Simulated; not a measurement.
**TiSe2 under changes of volume**

One of the cells (21.671 Å³/atom); the others are scaled copies at fixed shape and fractional positions:

```
CELL_PARAMETERS angstrom
3.53600 0.00000 0.00000
-1.76800 3.06227 0.00000
0.00000 0.00000 6.00400
ATOMIC_POSITIONS crystal
Se 0.66667 0.33333 0.74480
Se 0.33333 0.66667 0.25520
Ti 0.00000 0.00000 0.00000
```

- Program: an electronic-structure code
- Functional: LDA
- Potentials or basis: built-in PAW
- Cutoff: 420 eV (not typed: the program's choice for these potentials)
- k mesh: 9 × 9 × 5
- Occupations: fermi-dirac, width 0.05 eV
- Spin: no spin polarisation

```csv
volume (Å³/atom),energy over the lowest point (meV/atom),pressure (GPa),largest force (eV/Å)
20.371,0.00,0.5,0.356
20.804,?,?,?
21.237,7.77,-3.2,0.084
21.671,18.65,-4.8,0.282
22.104,33.56,-6.2,0.465
22.538,52.09,-7.5,0.635
22.971,73.85,-8.6,0.794
```

Q: What does the run at 20.804 Å³/atom give?

A: Energy over the lowest point 1.39 meV/atom; pressure -1.5 GPa; largest force 0.128 eV/Å.

Worked out: A Birch-Murnaghan fit of order 3 (a polynomial in V^(-2/3)) to the other rows has its minimum at 20.47 Å³/atom with B0 = V·E''(V) = 95 GPa and B' = 4.1 at fixed shape and positions, which overstates the stiffness. It gives 1.39 meV/atom at 20.804 Å³/atom, against the run's 1.39, and -dE/dV = -1.5 GPa, against -1.5.

Energies are extrapolated to zero smearing.

Caveats: the PAW data sets come from PBE, with cores solved anew for the run's functional, which leaves a small shift of forces and pressure.

Run times: 7 timed runs behind this (LDA single point; inputs of 3 atoms) needed 2.6 to 3.7 s of wall time each (median 3.1 s), on one thread of Intel Xeon at 2.3 GHz. Launch command: `dft run input.yaml --threads 1 --pin off --max-ram 3584MiB --backend cpu --events-out ev --progress --plain --runs-dir out`. The hosts were shared, and the program was a development build.
